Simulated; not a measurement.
Simulated. Plane-wave DFT: an element X is put into a periodic supercell of the crystal below and the atoms relax. X is one of the candidates, and is told by the neutral defect's formation energy over the elements (uncorrected), its moments where the run had spin, and its relaxed neighbours, eight at most.

```
cell
1.0
     3.8793    0.0000    0.0000
     0.0000    3.8793    0.0000
     0.0000    0.0000    7.3685
Bi Cl O
2 2 2
Direct
  0.0000 0.5000 0.8288
  0.5000 0.0000 0.1712
  0.5000 0.0000 0.6497
  0.0000 0.5000 0.3503
  0.0000 0.0000 0.0000
  0.5000 0.5000 0.0000
```

| quantity | value |
| --- | --- |
| host atoms in supercell | 24 |
| functional | PBEsol |
| wave cutoff | 420 eV |
| k mesh | 2, 2, 2 |
| k shift | 0, 0, 0 mesh steps |
| gaussian smearing | 0.02 eV |
| start displacement | 0.03 angstrom |
| electrons started on | no chosen atoms |
| candidate elements | Ba, La, Eu, Gd, Yb, Lu |
| found formation energy | -5.496 eV |
| found moment change of cell | 7 muB |
| found absolute moment of cell | 7.05 muB |
| found largest move from host sites | 0.13 angstrom |
| found added atom moment | 6.81 muB |

| supercell vector | supercell times a (host cell vectors) | supercell times b (host cell vectors) | supercell times c (host cell vectors) |
| --- | --- | --- | --- |
| A | -2 | 0 | 0 |
| B | 0 | 2 | 0 |
| C | 1 | -1 | -1 |

| change element | change kind | change place a (host cell vectors) | change place b (host cell vectors) | change place c (host cell vectors) |
| --- | --- | --- | --- | --- |
| X | on Bi | 0 | 1.5 | -0.1712 |

```json
{"found neighbour element": "O", "found neighbour distance (angstrom)": "2.337"}
{"found neighbour element": "O", "found neighbour distance (angstrom)": "2.337"}
{"found neighbour element": "O", "found neighbour distance (angstrom)": "2.337"}
{"found neighbour element": "O", "found neighbour distance (angstrom)": "2.338"}
{"found neighbour element": "Cl", "found neighbour distance (angstrom)": "2.903"}
{"found neighbour element": "Cl", "found neighbour distance (angstrom)": "2.903"}
{"found neighbour element": "Cl", "found neighbour distance (angstrom)": "2.903"}
{"found neighbour element": "Cl", "found neighbour distance (angstrom)": "2.903"}
```

**Question.** Which element is X?

**Answer.** Gd.

Caveats: one random start near the defect, so other minima are possible; the supercell is small.

Run times: 5 timed runs behind this needed 2.2 to 42 s of wall time each (median 8.3 s), on 8 threads of Intel Xeon 6975P-C (Granite Rapids). For example: PBEsol single point (24 atoms), 2.2 s; PBEsol cell relaxation (6 atoms), 8.3 s; PBEsol phonon run, 28 s; PBEsol relaxation (24 atoms), 42 s. Launch command: `dft run input.yaml --threads 8 --pin off --max-ram 14336MiB --backend cpu --events-out ev --progress --plain --runs-dir out`. Each time covers all that its run computed. The machines were shared, and the program was a development build.
